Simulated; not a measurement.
# CuPd: strain energy, fitted

CuPd, Pm-3m, a = 2.980 Å. The structure is a COD entry; whether it is the stable form wasn't checked. The program: r2SCAN, PAW, 500 eV, Γ-centred 18×18×18 mesh on 2 atoms, Gaussian smearing 0.10 eV; no spin polarisation. Series: uniaxial strain along c, with a, b and atoms relaxed; x is the strain in per cent. y is the free energy over the unstrained cell, V0 = 13.230 Å³/atom.

| x (%) | y (meV/atom) |
| --- | --- |
| -3.0 | ? |
| -2.0 | 0.84 |
| -1.0 | 0.20 |
| 0.0 | 0.00 |
| 1.0 | 0.18 |
| 2.0 | 0.69 |
| 3.0 | 1.47 |

Fit y = c2 x² + c3 x³ to the other rows, turn c2 into a modulus, and predict the missing energy.

Least squares on the rows shown. y = 0.1913 x² − 0.009320 x³. In eV per unit strain² c2 is 1.913; this is Young's modulus along the axis (E = ½ Y V0 ε²): 2 × 1.913 × 160.2 / (13.230) = 46 GPa. Energies this small carry numerical noise of a few hundredths of a meV. At x = -3.0 the fit asked for gives 1.97 meV/atom. The run gave 2.00 meV/atom, so the fit is 0.03 meV/atom too low, a small miss on the scale of the series.

Cost: 7 runs of about 34 core-minutes in all, on Arm Neoverse N1 (shared hosts).